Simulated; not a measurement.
# NaCrO2: magnetic order and moments

One table from this session's results is given with a row withheld; the runs are named, their logs left out.

Method: DFT PBEsol, scalar-relativistic, plane waves, PAW.

## The structure to begin with

Symmetry: R-3m, No. 166, trigonal system. The conventional cell has a = 2.991 Å, b = 2.991 Å, c = 15.762 Å, α = 90.00°, β = 90.00°, γ = 120.00°. Around Na (site symmetry -3m) lie 6 O at 2.34 Å. Around Cr (site symmetry -3m) lie 6 O at 2.02 Å. O (site symmetry 3m) has 3 Cr at 2.02 Å and 3 Na at 2.34 Å in its first shell of neighbours.

Structure file:

```
Na Cr O
1.0
     1.49540    0.86337    5.25411
    -1.49540    0.86337    5.25411
     0.00000   -1.72674    5.25411
Na Cr O
1 1 2
Cartesian
  0.0000 0.0000 7.8812
  0.0000 0.0000 0.0000
  0.0000 0.0000 4.2116
  0.0000 0.0000 11.5507
```

The structure comes from the Materials Project (structure only); it is used as listed.

The first run:

input.yaml

```yaml
crystal:
  lattice:
    - [1.4954021916, 0.8633708578, 5.2541103959]
    - [-1.4954021916, 0.8633708578, 5.2541103959]
    - [0.0, -1.7267417157, 5.2541103959]
  atoms:
    - { symbol: Na, position: [0.5, 0.5, 0.5] }
    - { symbol: Cr, position: [0.0, 0.0, 0.0], spin: 3.0 }
    - { symbol: O, position: [0.26719628, 0.26719628, 0.26719628] }
    - { symbol: O, position: [0.73280372, 0.73280372, 0.73280372] }
basis:
  ecutwfc: 420
kpoints:
  mp_grid: { grid: [6, 6, 6] }
hamiltonian:
  xc: pbesol
scf:
  occupations: { method: gaussian, width: 0.1 }
output:
  forces: true
  stress: true
  eigenvalues: true
  populations: true
magnetization:
  spin_polarized: true
```

Command:

```bash
$ dft run input.yaml --threads 1 --pin off --max-ram 2560MiB --backend cpu --events-out ev --progress --plain --runs-dir out
```

Steps of the session up to this table: A first look at the start; The base run; Magnetic start: no spin polarisation; Start: ferromagnetic; Magnetic start: large parallel starting moments; Magnetic start: antiferromagnetic, doubled cell, propagation vector (0, 0, 1/2); Magnetic start: antiferromagnetic, doubled cell, propagation vector (0, 1/2, 1/2); Start: antiferromagnetic, doubled cell, propagation vector (1/2, 1/2, 1/2); Magnetic start: small parallel starting moments.

One of the session's tables, all rows but one given; the rest of the session is left out.

It belongs to the step «Which state is lowest». 

```
                                                              start  energy above the lowest (meV/atom)  gap on the mesh (eV)  pressure (GPa)
    antiferromagnetic, doubled cell, propagation vector (0, 0, 1/2)                                0.00                  1.55            -3.3
  antiferromagnetic, doubled cell, propagation vector (0, 1/2, 1/2)                                   ?                     ?               ?
antiferromagnetic, doubled cell, propagation vector (1/2, 1/2, 1/2)                                12.8                  1.38            -2.0
                                                      ferromagnetic                                12.9                  1.19            -1.9
                                    large parallel starting moments                                12.9                  1.19            -1.9
                                    small parallel starting moments                                12.9                  1.19            -1.9
                                                            no spin                                 298                 metal           -10.9
```

Estimate the missing values for antiferromagnetic, doubled cell, propagation vector (0, 1/2, 1/2).

As computed: energy above the lowest (meV/atom): 0.14; gap on the mesh (eV): 1.49; pressure (GPa): -3.3. In the column «energy above the lowest (meV/atom)» it lies between antiferromagnetic, doubled cell, propagation vector (0, 0, 1/2) (0.00) and antiferromagnetic, doubled cell, propagation vector (1/2, 1/2, 1/2) (12.8).

Time and hardware: 9 of the runs behind this (PBEsol single point; inputs of 4 to 8 atoms) took 2.7 to 48 s of wall time each (median 15 s), on one thread of Intel Xeon Platinum 8581C (Emerald Rapids). The hosts were shared, so the times are rough. The program was a development build.
